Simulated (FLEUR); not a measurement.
## MnSe: equation of state with r2SCAN

MnSe:

```
Se Mn
1.0
     0.00000    2.73429    2.73429
     2.73429    0.00000    2.73429
     2.73429    2.73429    0.00000
Se Mn
1 1
Cartesian
  2.7343 2.7343 2.7343
  0.0000 0.0000 0.0000
```

The cell is a database's computed one.

| Property | Result |
| --- | --- |
| Program | FLEUR MaX-R8.1 (later development tree) |
| Task | equation of state |
| Functional | r2SCAN |
| Potentials or basis | all-electron |
| Basis | FLAPW |
| Kmax | 4.22 1/bohr |
| k mesh | 8 × 8 × 8 |
| Occupations | fermi-dirac, width 0.05 eV |
| Spin | collinear spin, program default start |

```yaml
Equilibrium_volume: 20.41 Å³/atom
Bulk_modulus: 69 GPa
```

Energy against volume, from the lowest point:
| volume (Å³/atom) | energy (meV/atom) |
| --- | --- |
| 19.216 | 16.68 |
| 19.625 | 7.07 |
| 20.443 | 0.00 |
| 21.260 | 7.36 |
| 21.669 | 15.21 |

Caveat: the meta-GGA is that of a development version, with a GGA for the radial functions and cores and without core tails.
